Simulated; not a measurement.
Input of a run:

input.yaml

```yaml
crystal:
  lattice:
    - [2.90381219, 0.0, 0.0]
    - [0.0, 2.90381219, 0.0]
    - [0.0, 0.0, 8.13270293]
  atoms:
    - { symbol: Ag, position: [0.5, 0.0, 0.6267486] }
    - { symbol: Ag, position: [0.0, 0.5, 0.3732514] }
    - { symbol: Ti, position: [0.5, 0.0, 0.116512] }
    - { symbol: Ti, position: [0.0, 0.5, 0.883488] }
kpoints:
  mp_grid: { grid: [9, 9, 4] }
  band_path:
    path:
      - [0.0, 0.0, 0.0]
      - [0.0, 0.5, 0.0]
      - [0.5, 0.5, 0.0]
      - [0.0, 0.0, 0.0]
      - [0.0, 0.0, 0.5]
      - [0.0, 0.5, 0.5]
      - [0.5, 0.5, 0.5]
      - [0.0, 0.0, 0.5]
    npoints: 6
scf:
  occupations: { method: fermi_dirac, width: 0.05 }
hamiltonian:
  xc: r2scan
  pseudopotentials: { kind: all_electron, lapw: { basis_error: 0.002 } }
output:
  forces: true
  stress: true
  eigenvalues: true
```

Potentials or basis: all-electron LAPW, scalar-relativistic.

Command:

```sh
$ dft run input.yaml --threads 2 --pin off --max-ram 8192MiB --backend cpu --events-out ev --progress --plain --runs-dir out
```

Task: Estimate the pressure.

Result: -0.3 GPa.

Task: Estimate the largest force.

Result: 0.158 eV/Å.

Stress tensor (GPa, compression positive):
```
-0.54  0.00  0.00
 0.00 -0.54  0.00
 0.00  0.00  0.32
```

The r2SCAN band structure behind this (4 atoms in its input) took 27 s on 2 threads of Arm Neoverse V2, with a peak memory of 0.61 GiB. The host was shared, so the time is rough. The program was a development build.
